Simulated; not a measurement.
# What a change of settings does to a run on YSb

The cell is COD entry 1537612, as deposited and not checked against the literature; nothing was relaxed. It differs from other determinations.

First run: DFT, PBE, all-electron LAPW, scalar-relativistic.

Command: `dft run input.yaml --threads 1 --pin off --max-ram 2048MiB --backend cpu --events-out ev --progress --plain --runs-dir out` The run took 6 s on 1 thread of Arm Neoverse V2, on a shared host, peak memory 0.25 GiB.

```yaml
crystal:
  lattice:
    - [0.0, 3.095, 3.095]
    - [3.095, 0.0, 3.095]
    - [3.095, 3.095, 0.0]
  atoms:
    - { symbol: "Y", position: [0.5, 0.5, 0.5] }
    - { symbol: Sb, position: [0.0, 0.0, 0.0] }
kpoints:
  mp_grid: { grid: [11, 11, 11] }
scf:
  occupations: { method: fermi_dirac, width: 0.03 }
hamiltonian:
  xc: pbe
  pseudopotentials: { kind: all_electron, lapw: { basis_error: 0.03 } }
output:
  forces: true
  stress: true
  eigenvalues: true
```

Result: converged; pressure 0.47 GPa; no gap on the k mesh; 9 SCF iterations.

Spin–orbit coupling is left out, though it moves levels of the heavy atoms by tenths of an eV or more.

The input is then changed:

```diff
@@ -10,5 +10,6 @@
   mp_grid: { grid: [11, 11, 11] }
 scf:
-  occupations: { method: fermi_dirac, width: 0.03 }
+  occupations: { method: tetrahedron_uncorrected }
+  convergence: { dr2_threshold: 0.0001 }
 hamiltonian:
   xc: pbe
```

Task: Predict the outcome of the changed run.

Result: It converged; energy at zero smearing +3.4 meV/atom from the first run; pressure 0.57 GPa; no gap on the k mesh; 7 SCF iterations.
